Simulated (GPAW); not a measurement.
Set up this calculation in GPAW 26.7.0, as an ASE script.

```yaml
Task: single point
Functional: PBE
Potentials_or_basis: GPAW PAW data sets (gpaw-data 1.2.1)
Cutoff: 600 eV
Basis: pw
k_mesh: 7 × 7 × 7
Occupations: gaussian, width 0.02 eV
Spin: no spin polarisation
Maxiter: 150
```

The structure of In2Au lies in In2Au.xyz:

```xyz
3
Lattice="0.0000000000 3.2510000000 3.2510000000 3.2510000000 0.0000000000 3.2510000000 3.2510000000 3.2510000000 0.0000000000" Properties=species:S:1:pos:R:3 pbc="T T T"
Au     0.0000000000      0.0000000000      0.0000000000
In     4.8765000000      4.8765000000      4.8765000000
In     1.6255000000      1.6255000000      1.6255000000
```

These files were run (other wordings do the same):

run.py

```python
from ase.dft.bandgap import bandgap
from ase.io import read, write
from ase.units import GPa
from gpaw import GPAW, PW

atoms = read('In2Au.xyz')

calc = GPAW(mode=PW(600),
            xc='PBE',
            kpts={'size': (7, 7, 7), 'gamma': True},
            occupations={'name': 'methfessel-paxton', 'order': 0, 'width': 0.02},
            nbands=32,
            convergence={'density': 1e-05, 'energy': 1e-05},
            maxiter=150,
            txt='gpaw.txt')
atoms.calc = calc
energy = atoms.get_potential_energy()
forces = atoms.get_forces()
stress = atoms.get_stress()
calc.write('gs.gpw')
write('result.traj', atoms)
print(f'Energy: {energy:.6f} eV')
print('Forces (eV/A):')
print(forces.round(4))
print('Stress (GPa):', (stress / GPa).round(3))
print('Fermi level:', round(calc.get_fermi_level(), 4), 'eV')
print(f'Gap: {bandgap(calc)[0]:.4f} eV, direct: {bandgap(calc, direct=True)[0]:.4f} eV')
```

Potentials or basis: GPAW PAW data sets (gpaw-data 1.2.1), pw.

Launch:

```sh
$ OMP_NUM_THREADS=1 python run.py
```

Results of the run:

The pressure is 5.2 GPa and the band gap on the k mesh is none (metal or under the smearing width).

Caveat: with these Cu and Au data sets, volumes or pressures lay over 1.5 % or 2 GPa off other programs in two to four cells of ten.

Wall time 32 s on 1 thread of Arm Neoverse V1, on a shared host, peak memory 0.21 GiB.
